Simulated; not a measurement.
The system is NaMgF3.

```
Mg Na F
1.0
     3.95084    0.00000    0.00000
     0.00000    3.95084    0.00000
     0.00000    0.00000    3.95084
Mg Na F
1 1 3
Direct
  0.50000 0.50000 0.50000
  0.00000 0.00000 0.00000
  0.00000 0.50000 0.50000
  0.50000 0.00000 0.50000
  0.50000 0.50000 0.00000
```

The cell comes from a database or a generator and needn't be the stable form of this composition.

Base run:

- Program: an electronic-structure code
- Functional: PBEsol
- Potentials or basis: all-electron LAPW, scalar-relativistic
- Cutoff: 370 eV
- Density cutoff: 1481 eV
- Basis error allowed: 0.001 eV/atom
- k mesh: 7 × 7 × 7
- Occupations: fermi-dirac, width 0.05 eV
- Spin: no spin polarisation

Its results: band gap on the k mesh 5.87 eV, indirect (least direct gap 6.28 eV); pressure -2.3 GPa.

Question: The run is repeated on the same cell with these changes: functional from PBEsol to LDA; basis error allowed from 0.001 eV/atom to 0.002 eV/atom. What comes out?

Answer: Band gap on the k mesh 5.66 eV, indirect (least direct gap 6.07 eV); pressure -6.4 GPa.

Caveats: an odd mesh through Γ misses points on the zone boundary, where band edges often lie (some runs).

Not every run made on this cell is shown here.

Wall times with 5 atoms in the input: PBEsol single point, 7.5 s on 4 threads of Intel Xeon Platinum 8259CL (Skylake/Cascade Lake); LDA band structure, 12 s on 4 threads of Intel Xeon at 2.5 GHz (Skylake/Cascade Lake). The times give a sense of scale, and aren't a controlled comparison. The hosts were shared with other jobs. The program was a development build.
